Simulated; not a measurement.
# Sb: a single-point run

The task is a single-point run on Sb.

Computed with an electronic-structure code (DFT, PBEsol, PAW with the program's default frozen-core files, fully relativistic files with spin-orbit coupling, unless a step's input says otherwise).

### 1 The system as given

It takes space group Pm-3m (No. 221, cubic). The conventional cell has a = 3.083 Å, b = 3.083 Å, c = 3.083 Å, α = 90.00°, β = 90.00°, γ = 90.00°. Sb (site symmetry m-3m) has 6 Sb at 3.08 Å as nearest neighbours.

Structure file:

```xyz
1
Lattice="3.0833 0.0000 0.0000 0.0000 3.0833 0.0000 0.0000 0.0000 3.0833" Properties=species:S:1:pos:R:3 pbc="T T T"
Sb    0.0000    0.0000    0.0000
```

### 2 Input and run

Contents of input.yaml:

```yaml
crystal:
  lattice:
    - [3.08334361, 0.0, 0.0]
    - [0.0, 3.08334361, 0.0]
    - [0.0, 0.0, 3.08334361]
  atoms:
    - { symbol: Sb, position: [0.0, 0.0, 0.0] }
kpoints:
  mp_grid: { grid: [12, 12, 12] }
  band_path:
    path:
      - [0.0, 0.0, 0.0]
      - [0.0, 0.5, 0.0]
      - [0.5, 0.5, 0.0]
      - [0.0, 0.0, 0.0]
      - [0.5, 0.5, 0.5]
      - [0.0, 0.5, 0.0]
      - [0.5, 0.5, 0.5]
      - [0.5, 0.5, 0.0]
    npoints: 5
scf:
  occupations: { method: fermi_dirac, width: 1.0 }
  max_iter: 60
hamiltonian:
  xc: pbesol
  pseudopotentials: { kind: paw_fr }
output:
  forces: true
  stress: true
  eigenvalues: true
  efg: { contact_densities: true }
magnetization:
  noncollinear: true
  spin_orbit: true
```

Command:

```console
$ dft run input.yaml --threads 1 --pin off --max-ram 2048MiB --backend cpu --events-out ev --progress --plain --runs-dir out
```

What happens when this is run?

The run converged and reported no error. Convergence says nothing about whether the input makes sense.

Look at the input: scf.occupations.width is 1.0. Occupations are smeared over electronvolts, wider than many features of the bands. A Fermi-Dirac width of 1 eV is an electron temperature of 11600 K.

The test: set scf.occupations.width to 0.05.

Run times: of two timed runs behind this, the shorter needed 8.8 s of wall time and the longer 10 s, on one thread of Intel Xeon 6975P-C (Granite Rapids). The hosts were shared with other jobs. The program was a development build.
